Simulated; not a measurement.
Debugging an equation of state with a fit of AlP, space group P6_3mc (unnamed code's Python interface).

The script, `eos.py`:
```python
# -*- coding: utf-8 -*-
from dataclasses import dataclass

import dft as az
import numpy as np
from scipy.optimize import curve_fit


@dataclass(frozen=True)
class Settings:
    xc: str = "pbesol"
    ecut: int = 450
    filling: str = "fixed"
    kmesh: tuple[int, ...] = (6, 6, 4)


settings = Settings()

VECTORS = np.array([
    [3.863483, 0.0, 0.0],
    [-1.931741, 3.345874, 0.0],
    [0.0, 0.0, 6.341443],
])
SITES = [
    ("Al", (1 / 3, 2 / 3, 6.9e-05)),
    ("Al", (2 / 3, 1 / 3, 0.500069)),
    ("P", (1 / 3, 2 / 3, 0.374931)),
    ("P", (2 / 3, 1 / 3, 0.874931)),
]


def build(cell):
    crystal = az.Crystal(lattice=az.Lattice(cell))
    for symbol, position in SITES:
        crystal = crystal.atom(symbol, position)
    return crystal

def vinet(v, e0, v0, b0, b1):
    eta = (v / v0) ** (1 / 3)
    return e0 + 2 * b0 * v0 / (b1 - 1) ** 2 * (2 - (5 + 3 * b1 * (eta - 1) - 3 * eta) * np.exp(-1.5 * (b1 - 1) * (eta - 1)))

volumes, energies = [], []
for scale in np.linspace(0.88, 1.12, 7):
    cell = VECTORS * scale ** (1 / 3)
    setup = (
        build(cell).calculation()
        .functional(settings.xc)
        .basis(settings.ecut)
        .occupations(settings.filling)
        .kpoints(*settings.kmesh)
    )
    r = setup.run().report
    volumes.append(abs(np.linalg.det(cell)) / len(SITES))
    energies.append(r["free_energy_ev"] / len(SITES))
    print(f"V = {volumes[-1]:8.4f} A^3/atom  F = {energies[-1]:.5f} eV/atom")

guess = (min(energies), volumes[int(np.argmin(energies))], 0.5, 4.5)
(e0, v0, b0, b1), _ = curve_fit(vinet, np.array(volumes), np.array(energies), p0=guess, maxfev=20000)
print(f"Vinet fit: V0 = {v0:.4f} A^3/atom, B0 = {160.21766 * b0:.1f} GPa, B1 = {b1:.2f}")
print("largest residual", round(1000 * float(np.abs(vinet(np.array(volumes), e0, v0, b0, b1) - energies).max()), 3), "meV/atom")
```

Output of `python eos.py`:
```text
Traceback (most recent call last):
  File "eos.py", line 46, in <module>
    build(cell).calculation()
    ~~~~~^^^^^^
  File "eos.py", line 33, in build
    crystal = az.Crystal(lattice=az.Lattice(cell))
                                 ~~~~~~~~~~^^^^^^
TypeError: Lattice.__init__() takes 1 positional argument but 2 were given
```

Find the fault and give the corrected script.

The fault: a lattice is made by Lattice.of, not by the class itself. The change:

The script, `eos.py`:
```python
# -*- coding: utf-8 -*-
from dataclasses import dataclass

import dft as az
import numpy as np
from scipy.optimize import curve_fit


@dataclass(frozen=True)
class Settings:
    xc: str = "pbesol"
    ecut: int = 450
    filling: str = "fixed"
    kmesh: tuple[int, ...] = (6, 6, 4)


settings = Settings()

VECTORS = np.array([
    [3.863483, 0.0, 0.0],
    [-1.931741, 3.345874, 0.0],
    [0.0, 0.0, 6.341443],
])
SITES = [
    ("Al", (1 / 3, 2 / 3, 6.9e-05)),
    ("Al", (2 / 3, 1 / 3, 0.500069)),
    ("P", (1 / 3, 2 / 3, 0.374931)),
    ("P", (2 / 3, 1 / 3, 0.874931)),
]


def build(cell):
    crystal = az.Crystal(lattice=az.Lattice.of(cell))
    for symbol, position in SITES:
        crystal = crystal.atom(symbol, position)
    return crystal

def vinet(v, e0, v0, b0, b1):
    eta = (v / v0) ** (1 / 3)
    return e0 + 2 * b0 * v0 / (b1 - 1) ** 2 * (2 - (5 + 3 * b1 * (eta - 1) - 3 * eta) * np.exp(-1.5 * (b1 - 1) * (eta - 1)))

volumes, energies = [], []
for scale in np.linspace(0.88, 1.12, 7):
    cell = VECTORS * scale ** (1 / 3)
    setup = (
        build(cell).calculation()
        .functional(settings.xc)
        .basis(settings.ecut)
        .occupations(settings.filling)
        .kpoints(*settings.kmesh)
    )
    r = setup.run().report
    volumes.append(abs(np.linalg.det(cell)) / len(SITES))
    energies.append(r["free_energy_ev"] / len(SITES))
    print(f"V = {volumes[-1]:8.4f} A^3/atom  F = {energies[-1]:.5f} eV/atom")

guess = (min(energies), volumes[int(np.argmin(energies))], 0.5, 4.5)
(e0, v0, b0, b1), _ = curve_fit(vinet, np.array(volumes), np.array(energies), p0=guess, maxfev=20000)
print(f"Vinet fit: V0 = {v0:.4f} A^3/atom, B0 = {160.21766 * b0:.1f} GPa, B1 = {b1:.2f}")
print("largest residual", round(1000 * float(np.abs(vinet(np.array(volumes), e0, v0, b0, b1) - energies).max()), 3), "meV/atom")
```

The mended script runs so:

`python eos.py` gives:
```text
V =  18.0343 A^3/atom  F = -632.76550 eV/atom
V =  18.8540 A^3/atom  F = -632.82295 eV/atom
V =  19.6738 A^3/atom  F = -632.85364 eV/atom
V =  20.4935 A^3/atom  F = -632.86253 eV/atom
V =  21.3133 A^3/atom  F = -632.85367 eV/atom
V =  22.1330 A^3/atom  F = -632.83036 eV/atom
V =  22.9527 A^3/atom  F = -632.79535 eV/atom
Vinet fit: V0 = 20.4662 A^3/atom, B0 = 86.9 GPa, B1 = 4.13
largest residual 0.003 meV/atom
```

Total energies depend on the potentials; only differences at equal settings carry meaning. Shape and fractional positions are held along the curve, so the bulk modulus is an upper value where they are free to relax, by a factor of two or more in layered or hydrogen-bonded cells. This cell is a computed structure, which may not be the phase found in nature. Processor time in the engine: 8.5 s on 1 thread of Intel(R) Xeon(R) Processor @ 2.30GHz (shared host), peak memory 0.56 GiB.
